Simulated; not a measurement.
# Ta2O5: strain energy, fitted

Ta2O5, Cmmm, a = 3.838 Å, b = 13.034 Å, c = 3.858 Å. The structure is a Materials Project entry; whether it is the stable form wasn't checked. The program: r2SCAN, PAW, 500 eV, Γ-centred 6×6×4 mesh on 7 atoms, Gaussian smearing 0.02 eV; no spin polarisation. Series: equal strain along all axes, cell held, atoms relaxed; x is the strain in per cent. y is the free energy over the unstrained cell, V0 = 13.785 Å³/atom.

```
x (%) y (meV/atom)
 -3.0         90.49
 -1.5             ?
  0.0          0.00
  1.5         19.80
  3.0         75.57
```

Q: Fit y = c2 x² + c3 x³ to the other rows, turn c2 into a modulus, and predict the missing energy.

A: Least squares on the rows shown. y = 9.2252 x² − 0.27635 x³. In eV per unit strain² c2 is 92.25; the stiffness is B for this strain (E = 9/2 B V0 ε², shape held): 2 × 92.25 × 160.2 / (9 × 13.785) = 238 GPa. At x = -1.5 the fit asked for gives 21.69 meV/atom. The run gave 21.73 meV/atom, so the fit is 0.04 meV/atom too low, a small miss on the scale of the series.

Spin–orbit coupling is left out, which can shift energies with elements as heavy as these.

Timing: 10 of the runs behind this (inputs of 7 atoms) took 18 to 68 s of wall time each (median 44 s), on 2 threads of Arm Neoverse V1 or virtual AMD Turin (Zen 5). For example: r2SCAN single point, 18 s; r2SCAN relaxation (4 runs), 37 to 68 s each. Each time covers all that its run computed. The hosts were shared, and the program was a development build.
